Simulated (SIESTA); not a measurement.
SiO2 in SIESTA: the effect of functional

Crystal: SiO2.

```xyz
9
Lattice="4.9150 0.0000 0.0000 -2.4575 4.2565 0.0000 0.0000 0.0000 5.4313" Properties=species:S:1:pos:R:3 pbc="T T T"
Si    2.3047    0.0000    1.8104
Si   -1.1523    1.9959    3.6209
Si    1.3051    2.2606    0.0000
O     2.7648    2.4969    4.7892
O     3.2374    0.6137    2.9788
O     1.3702    1.1459    1.1683
O    -1.0873    3.1105    2.4525
O     0.7800    3.6428    0.6421
O     0.3073    1.7596    4.2630
```

The cell comes from a database or a generator and needn't be the stable form of this composition.

Alike in all runs:

* Program: SIESTA 5.4.2
* Task: band structure
* Basis: DZP (energy shift 0.003 Ry)
* Grid cutoff: 800 Ry
* Energy shift: 0.003 Ry
* k mesh: 6 × 6 × 5
* Occupations: fermi-dirac, width 0.05 eV
* Spin: no spin polarisation

```tsv
functional	potentials or basis	gap on the mesh (eV)	pressure (GPa)	largest force (eV/Å)
PBE	PseudoDojo 0.4 standard (PBE files)	?	?	?
LDA	PseudoDojo 0.4 standard (LDA files)	5.88	-0.9	0.25
PBEsol	PseudoDojo 0.4 standard (PBEsol files)	5.93	4.5	0.54
```

Q: What does the run with functional PBE give?

A: gap on the mesh 6.03 eV; pressure 7.7 GPa; largest force 0.66 eV/Å.

Caveats: the basis of atomic orbitals isn't converged, which shifts pressures, moduli and gaps.

Wall-clock times with 9 atoms in the input: LDA band structure, 1.9 min; PBE band structure, 2 min; PBEsol band structure, 2 min. They ran on one thread of Arm Neoverse V1. Launch command of the longest: `siesta SiO2.fdf > SiO2.out 2>&1`. The times give a sense of scale, and aren't a controlled comparison. The hosts were shared, so the times are rough.
